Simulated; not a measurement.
Crystal: In2Au.

```xyz
3
Lattice="0.0000 3.2510 3.2510 3.2510 0.0000 3.2510 3.2510 3.2510 0.0000" Properties=species:S:1:pos:R:3 pbc="T T T"
Au    0.0000    0.0000    0.0000
In    4.8765    4.8765    4.8765
In    1.6255    1.6255    1.6255
```

- Program: an electronic-structure code
- Task: relaxation of cell and atoms
- Functional: RPBE
- Potentials or basis: built-in PAW
- Cutoff: 420 eV (not typed: the program's choice for these potentials)
- k mesh: 7 × 7 × 7
- Occupations: fermi-dirac, width 0.05 eV
- Spin: no spin polarisation

At the start: volume 22.91 Å³/atom.

Task: Where does the relaxation end?

Result: It ends after 5 steps and the volume is 26.17 Å³/atom (+14.3 %); space group Fm-3m (No. 225, to 0.05 Å).

The path:
```tsv
step	energy change (eV)	largest force (eV/Å)	volume (Å³)
1	0.0000	0.0000	68.72
2	-0.2241	0.0000	79.27
3	-0.2253	0.0000	78.67
4	-0.2254	0.0000	78.51
5	-0.2284	0.0000	78.51
```

Final structure:
```
CELL_PARAMETERS angstrom
0.00000 3.39864 3.39864
3.39864 0.00000 3.39864
3.39864 3.39864 0.00000
ATOMIC_POSITIONS crystal
Au 0.00000 0.00000 0.00000
In 0.75000 0.75000 0.75000
In 0.25000 0.25000 0.25000
```

Caveat: the plane-wave basis is chosen anew once the cell has moved, so the energies of steps on either side of that aren't comparable; the volume moved by +14 % from the deposited cell, more than functionals usually miss; the PAW data sets come from PBE, with cores solved anew for the run's functional, which leaves a small shift of forces and pressure.

Run time: the RPBE cell relaxation behind this (3 atoms in its input) needed 4.3 s of wall time on 2 threads of Intel Xeon 6975P-C (Granite Rapids), with a peak memory of 0.45 GiB. Launch command: `dft run input.yaml --threads 2 --pin off --max-ram 5632MiB --backend cpu --events-out ev --progress --plain --runs-dir out`. The host was shared, and the program was a development build.
